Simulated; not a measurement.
**Convergence of TlCl**

```yaml
crystal:
  lattice:
    - [3.83400, 0.00000, 0.00000]
    - [0.00000, 3.83400, 0.00000]
    - [0.00000, 0.00000, 3.83400]
  atoms:
    - { symbol: Tl, position: [0.00000, 0.00000, 0.00000] }
    - { symbol: Cl, position: [0.50000, 0.50000, 0.50000] }
```

Atoms are numbered in the order listed.

The cell is COD entry 9008794, as deposited and not checked against the literature; nothing was relaxed. It is an old determination, and later ones may differ.

No spin–orbit coupling, which matters for the heavy atoms here.

Level of theory: DFT, PBE, all-electron LAPW, scalar-relativistic.

Numerical set-up: a Γ-centred 8×8×8 k mesh, Fermi–Dirac smearing of 0.02 eV, basis error target 0.5 meV/atom, no spin polarisation. One setting is then changed at a time.

```
basis error target (meV/atom)  free energy less the base's (meV/atom)  P (GPa)  gap on the mesh (eV)  cutoff chosen (eV)
                   0.5 (base)                                     0.0     1.29                 2.075                 157
                            3                                       ?     1.29                 2.075                 127
                           10                                     1.9     1.30                 2.076                 109
                           30                                       ?     1.33                 2.076                  92
                          0.1                                    -0.1     1.29                 2.075                 186
```

Q: Fill in "free energy less the base's (meV/atom)" for the row "30".

A: 6.3.

Q: Give the missing entry: row "3", column "free energy less the base's (meV/atom)".

A: 0.5.

Run times: 5 timed runs behind this (inputs of 2 atoms) took 5.2 to 15 s of wall time each (median 7.1 s), on one thread (processor not recorded). Launch command: `dft run input.yaml --threads 1 --pin off --max-ram 2048MiB --backend cpu --events-out ev --progress --plain --runs-dir out`. The program was a development build.
